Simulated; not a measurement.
BP: the effect of functional

The system is BP.

```
P B
1.0
     3.25085    0.00000    0.00000
    -1.62542    2.81532    0.00000
     0.00000    0.00000    5.39383
P B
2 2
Cartesian
  0.0000 1.8769 2.0205
  1.6254 0.9384 4.7174
  0.0000 1.8769 0.0022
  1.6254 0.9384 2.6991
```

Measurements of this composition are mostly on another form, of space group No. 216.

The cell isn't the ideal one: volume scaled by 1.06.

Alike in all runs:

```yaml
Program: an electronic-structure code
Task: single point
Potentials_or_basis: all-electron LAPW, scalar-relativistic
Basis_error_allowed: 0.002 eV/atom
k_mesh: 10 × 10 × 5
Occupations: fermi-dirac, width 0.05 eV
Spin: no spin polarisation
```

| functional | cutoff | gap on the mesh (eV) | pressure (GPa) | largest force (eV/Å) |
| --- | --- | --- | --- | --- |
| LDA | 246 eV (chosen from the basis error) | ? | ? | ? |
| PBEsol | 244 eV (chosen from the basis error) | 1.15 | -10.0 | 0.03 |
| r2SCAN | 244 eV (chosen from the basis error) | 1.45 | -8.5 | 0.03 |

**Question.** What does the run with functional LDA give?

**Answer.** gap on the mesh 1.20 eV; pressure -12.9 GPa; largest force 0.04 eV/Å.

Caveats: an odd mesh through Γ misses points on the zone boundary, where band edges often lie.

Wall-clock times with 4 atoms in the input: LDA single point, 8.4 s; PBEsol single point, 8.7 s; r2SCAN single point, 9.4 s. They ran on 2 threads of Arm Neoverse V1. Each time covers all that its run computed. The hosts were shared, so the times are rough. The program was a development build.
